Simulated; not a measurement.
The system is ScAs.

```xyz
2
Lattice="0.0000 2.7320 2.7320 2.7320 0.0000 2.7320 2.7320 2.7320 0.0000" Properties=species:S:1:pos:R:3 pbc="T T T"
As    2.7320    2.7320    2.7320
Sc    0.0000    0.0000    0.0000
```

* Program: an electronic-structure code
* Task: relaxation of cell and atoms
* Functional: B3LYP
* Potentials or basis: built-in PAW
* Cutoff: 420 eV (not typed: the program's choice for these potentials)
* k mesh: 4 × 4 × 4
* Occupations: fermi-dirac, width 0.05 eV
* Spin: no spin polarisation

At the start: volume 20.39 Å³/atom.

Problem. How do energy, volume and symmetry change on relaxing?

Solution. It ends after 5 steps and the volume is 21.07 Å³/atom (+3.3 %); space group Fm-3m (No. 225, to 0.05 Å).

Step by step:
```tsv
step	energy change (eV)	largest force (eV/Å)	volume (Å³)
1	0.0000	0.0000	40.78
2	-0.0044	0.0000	43.28
3	-0.0125	0.0000	42.21
4	-0.0126	0.0000	42.15
5	-0.0128	0.0000	42.15
```

Final structure:
```
As Sc
1.0
     0.00000    2.76217    2.76217
     2.76217    0.00000    2.76217
     2.76217    2.76217    0.00000
As Sc
1 1
Direct
  0.50000 0.50000 0.50000
  0.00000 0.00000 0.00000
```

Caveat: the k mesh is coarse (spacing up to 0.50 Å⁻¹), so the values aren't converged, least of all with exact exchange; the plane-wave basis is chosen anew once the cell has moved, so the energies of steps on either side of that aren't comparable; the PAW data sets come from PBE, with cores solved anew for the run's functional, which leaves a small shift of forces and pressure.

Time and hardware: the B3LYP cell relaxation behind this (2 atoms in its input) needed 35 s (wall time) on 2 threads of Arm Neoverse V1, with a peak memory of 0.73 GiB. The command was `dft run input.yaml --threads 2 --pin off --max-ram 5632MiB --backend cpu --events-out ev --progress --plain --runs-dir out`. The host was shared, and the program was a development build.
